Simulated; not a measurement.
**MnRh: frozen-core PAW against all-electron methods**

```yaml
crystal:
  lattice:
    - [3.04400, 0.00000, 0.00000]
    - [0.00000, 3.04400, 0.00000]
    - [0.00000, 0.00000, 3.04400]
  atoms:
    - { symbol: Mn, position: [0.00000, 0.00000, 0.00000] }
    - { symbol: Rh, position: [0.50000, 0.50000, 0.50000] }
```

Atoms are numbered in the order listed.

The cell is COD entry 1522186, as deposited and not checked against the literature; nothing was relaxed.

The magnetic state is the one reached from the start moments; no search over orders was made, so it needn't be the ground state.

Methods: DFT, PBE, PAW with the program's default frozen-core files, scalar-relativistic; DFT, PBE, all-electron PAW with datasets made for the crystal, scalar-relativistic; DFT, PBE, all-electron LAPW, scalar-relativistic.

For PAW: a Γ-centred 11×11×11 k mesh, Fermi–Dirac smearing of 0.03 eV, cutoff 420 eV, spin-polarised from start moments Mn1 4 μB. The crystal-made all-electron datasets (AE datasets) take a cutoff of 280 eV at this cell. LAPW targets a basis error of 0.25 meV/atom. The runs share mesh, smearing and spin set-up. Plane-wave (PAW) pressures include the program's estimate of the Pulay term.

Stress and pressure are positive in compression.

Levels count from the Fermi level.

| quantity | PAW | AE datasets | LAPW |
| --- | --- | --- | --- |
| pressure (GPa) | -2.15 | -2.19 | -2.19 |
| moment of the cell (μB) | 4.056 | 4.056 | 4.056 |
| highest filled spin-up level at M (eV) | -0.314 | -0.321 | -0.321 |
| lowest empty spin-up level at M (eV) | 0.563 | 0.561 | 0.561 |
| highest filled spin-up level at Γ (eV) | -1.104 | -1.110 | -1.110 |
| lowest empty spin-up level at Γ (eV) | 0.290 | 0.292 | 0.292 |
| highest filled spin-up level at X (eV) | -0.215 | -0.220 | -0.220 |
| lowest empty spin-up level at X (eV) | 1.011 | 1.005 | 1.005 |

PAW's pressure differs from the LAPW value by +0.04 GPa.

Run times: 3 timed runs behind this (inputs of 2 atoms) took 18 to 42 s of wall time each, on one thread (processor not recorded). The program was a development build.
